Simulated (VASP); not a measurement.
## Mg2Si: relaxation of cell and atoms with PBE

Crystal: Mg2Si.

```xyz
3
Lattice="0.0000 3.1955 3.1955 3.1955 0.0000 3.1955 3.1955 3.1955 0.0000" Properties=species:S:1:pos:R:3 pbc="T T T"
Mg    1.5978    1.5978    1.5978
Mg    4.7933    4.7933    4.7933
Si    0.0000    0.0000    0.0000
```

- Program: VASP 6.6.1
- Task: relaxation of cell and atoms
- Functional: PBE
- Potentials or basis: VASP PAW PBE potentials, release 64 (Mg, Si)
- Cutoff: 520 eV
- k mesh: 9 × 9 × 9
- Occupations: gaussian, width 0.1 eV
- Spin: no spin polarisation
- Further INCAR settings: ALGO = Normal; EDIFF = 1e-06; IBRION = 2; EDIFFG = -0.01; NSW = 90; ISIF = 3

```yaml
Relaxed_volume: 21.42 Å³/atom
Relaxed_cell: a = 4.496 Å, b = 4.496 Å, c = 4.496 Å, α = 60.00°, β = 60.00°, γ = 60.00°
Space_group_after_relaxing_to_0.05_Å: Fm-3m (No. 225)
Energy_gained_by_relaxing: 0.8 meV/atom
Ionic_steps: 2
Pressure_after_relaxing: 0.0 GPa
Band_gap_on_the_k_mesh: 0.29 eV, indirect (least direct gap 1.86 eV)
```

Step by step:
```
step  energy change (eV)  largest force (eV/Å)  pressure (GPa)  volume (Å³)
   1              0.0000                0.0000           -0.78        65.26
   2             -0.0024                0.0000            0.04        64.27
```

Final structure:
```cif
data_structure
_symmetry_space_group_name_H-M 'P 1'
_symmetry_Int_Tables_number 1
_cell_length_a 4.4961
_cell_length_b 4.4961
_cell_length_c 4.4961
_cell_angle_alpha 60.000
_cell_angle_beta 60.000
_cell_angle_gamma 60.000
_cell_volume 64.27
loop_
_atom_site_label
_atom_site_type_symbol
_atom_site_fract_x
_atom_site_fract_y
_atom_site_fract_z
_atom_site_occupancy
Mg1 Mg 0.25000 0.25000 0.25000 1
Mg2 Mg 0.75000 0.75000 0.75000 1
Si1 Si 0.00000 0.00000 0.00000 1
```

Levels at points of the mesh, in eV from the valence-band top:
```tsv
k point	band 1	band 2	band 3	band 4	band 5	band 6	band 7	band 8
(0.00, 0.00, 0.00)	-9.10	0.00	0.00	0.00	1.86	2.56	2.56	2.56
```

Run time: 33 s on 1 thread of Intel(R) Xeon(R) Platinum 8175M CPU @ 2.50GHz (Skylake/Cascade Lake), with other jobs on the host, peak memory 0.22 GiB.

Caveat: an odd mesh through Γ misses points on the zone boundary, where band edges often lie.
